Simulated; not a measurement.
**Equilibrium volume of Ra by functional**

```yaml
crystal:
  lattice:
    - [-2.57400, 2.57400, 2.57400]
    - [2.57400, -2.57400, 2.57400]
    - [2.57400, 2.57400, -2.57400]
  atoms:
    - { symbol: Ra, position: [0.00000, 0.00000, 0.00000] }
```

The cell is COD entry 1509139, as deposited and not checked against the literature; nothing was relaxed.

Spin–orbit coupling is left out, though it moves levels of the heavy atoms by tenths of an eV or more.

All-electron LAPW, scalar-relativistic.

Settings: a Γ-centred 11×11×11 k mesh, Fermi–Dirac smearing of 0.03 eV, basis error target 0.25 meV/atom, no spin polarisation.

With PBE, a Birch–Murnaghan fit over five volumes gives V0 = 70.50 Å³/atom, B0 = 7.7 GPa and B0′ = 3.92. At the listed cell (68.22 Å³/atom) the functionals give these pressures:

```csv
functional,P (GPa)
PBE,0.27
LDA,-0.94
PBEsol,-0.44
r²SCAN,0.51
```

**Question.** Taking the stiffness at this cell, B = B0 + B0′P = 8.8 GPa, to hold for all functionals, estimate each one's zero-pressure volume for this shape.

**Answer.** Murnaghan's form from the cell, V0 = V (1 − B0′P/B)^(−1/B0′), gives PBEsol 65.17, r²SCAN 72.81 Å³/atom, against 70.50 for PBE; in length, PBEsol -2.6 %, r²SCAN +1.1 % from PBE. Each functional's own stiffness differs, by 20 to 30 % at times, and the shifts of volume are uncertain by as much. LDA lies too far from zero pressure for this estimate.

**Question.** A second PBEsol run at V/V(cell) = 1.04 gives -0.70 GPa. Use both PBEsol points to improve its estimate.

**Answer.** The mean modulus over that step is −ΔP/Δln V = 7 GPa. A Murnaghan curve with the same B0′ through both points has B0 = 9 GPa and V0 = 64.56 Å³/atom, which replaces the first estimate of 65.17.

**Question.** A second r²SCAN run at V/V(cell) = 0.96 gives 0.93 GPa. Use both r²SCAN points to improve its estimate.

**Answer.** The mean modulus over that step is −ΔP/Δln V = 10 GPa. A Murnaghan curve with the same B0′ through both points has B0 = 8 GPa and V0 = 72.40 Å³/atom, which replaces the first estimate of 72.81.

Cost: 10 timed runs behind this took 4 to 14 s of wall time each (median 6.8 s), on one thread (processor not recorded). The program was a development build.
